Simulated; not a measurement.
NaCrO2:

```
CELL_PARAMETERS angstrom
1.49540 0.86337 5.25411
-1.49540 0.86337 5.25411
0.00000 -1.72674 5.25411
ATOMIC_POSITIONS crystal
Cr 0.00000 0.00000 0.00000
Na 0.50000 0.50000 0.50000
O 0.73280 0.73280 0.73280
O 0.26720 0.26720 0.26720
```

The cell is a database's computed one.

```yaml
Program: an electronic-structure code
Task: relaxation of cell and atoms
Functional: BLYP
Dispersion: D4
Potentials_or_basis: built-in PAW
Cutoff: "420 eV (not typed: the program's choice for these potentials)"
k_mesh: 10 × 10 × 10
Occupations: fermi-dirac, width 0.05 eV
Spin: collinear spin, ferromagnetic start
Starting_moments: "[3.0, 0.0, 0.0, 0.0] μB"
```

At the start: volume 10.18 Å³/atom.

Problem. How do energy, volume and symmetry change on relaxing?

Solution. It ends after 7 steps and the volume is 10.38 Å³/atom (+2.1 %); space group R-3m (No. 166, to 0.05 Å); moment 3.00 μB per cell.

Step by step:
```
step  energy change (eV)  largest force (eV/Å)  volume (Å³)
   1              0.0000                0.1879        40.70
   2             -0.0054                0.0838        41.15
   3             -0.0054                0.0082        41.48
   4             -0.0053                0.0003        41.49
   5             -0.0097                0.0002        41.49
   6             -0.0095                0.0003        41.54
   7             -0.0097                0.0003        41.54
```

Final structure:
```yaml
crystal:
  lattice:
    - [1.50733, 0.87026, 5.27757]
    - [-1.50733, 0.87026, 5.27757]
    - [0.00000, -1.74051, 5.27757]
  atoms:
    - { symbol: Cr, position: [0.00000, 0.00000, 0.00000] }
    - { symbol: Na, position: [0.50000, 0.50000, 0.50000] }
    - { symbol: O, position: [0.73290, 0.73290, 0.73290] }
    - { symbol: O, position: [0.26710, 0.26710, 0.26710] }
```

Caveat: the plane-wave basis is chosen anew once the cell has moved, so the energies of steps on either side of that aren't comparable; the pressure holds a Pulay correction of +0.8 GPa for the finite cutoff; a cell with one magnetic atom can't hold antiferromagnetic order, which such compounds often take; the PAW data sets come from PBE, with cores solved anew for the run's functional, which leaves a small shift of forces and pressure.

Run time: the BLYP+D4 cell relaxation behind this (4 atoms in its input) took 43 s of wall time on 2 threads of Intel Xeon Platinum 8488C (Sapphire Rapids), with a peak memory of 0.54 GiB. The command was `dft run input.yaml --threads 2 --pin off --max-ram 5632MiB --backend cpu --events-out ev --progress --plain --runs-dir out`. The host was shared, so the time is rough. The program was a development build.
